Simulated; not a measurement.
Runs of the program on CaF2 (Fluorite). Symmetry: Fm-3m, No. 225, cubic system. The conventional cell has a = 5.462 Å, b = 5.462 Å, c = 5.462 Å, α = 90.00°, β = 90.00°, γ = 90.00°. Ca (site symmetry m-3m) is surrounded by 8 F at 2.37 Å. F (site symmetry -43m) has 4 Ca at 2.37 Å as nearest neighbours.

| potentials or basis | cutoff (eV) | gap on the mesh (eV) | pressure (GPa) |
| --- | --- | --- | --- |
| built-in PAW earlier set | 1050 | 7.29 | 2.2 |
| SPMS NC | 1007 | 7.34 | 2.0 |
| built-in PAW earlier set | 1300 | 7.29 | 2.2 |
| PseudoDojo standard (PBE files) | 1143 | 7.33 | 1.9 |
| PseudoDojo stringent (PBE files) | 1143 | 7.33 | 1.9 |
| built-in PAW | 420 | (a) | 2.2 |
| JTH PAW | 1500 | 7.29 | 2.2 |

Alike in all rows: task single point; level PBE; no spin polarisation; cell as given; k mesh 8 × 8 × 8; smearing fermi-dirac 0.05 eV.

Problem. Estimate the missing entries.

Solution. (a) 7.30.

A k mesh can miss the band edges.

Cost: 7 timed runs behind this (PBE single point; inputs of 3 atoms) took 0.27 to 1.3 s of wall time each (median 1 s), on 2 threads of AMD EPYC 9R45 (Zen 5). The hosts were shared with other jobs. The program was a development build.
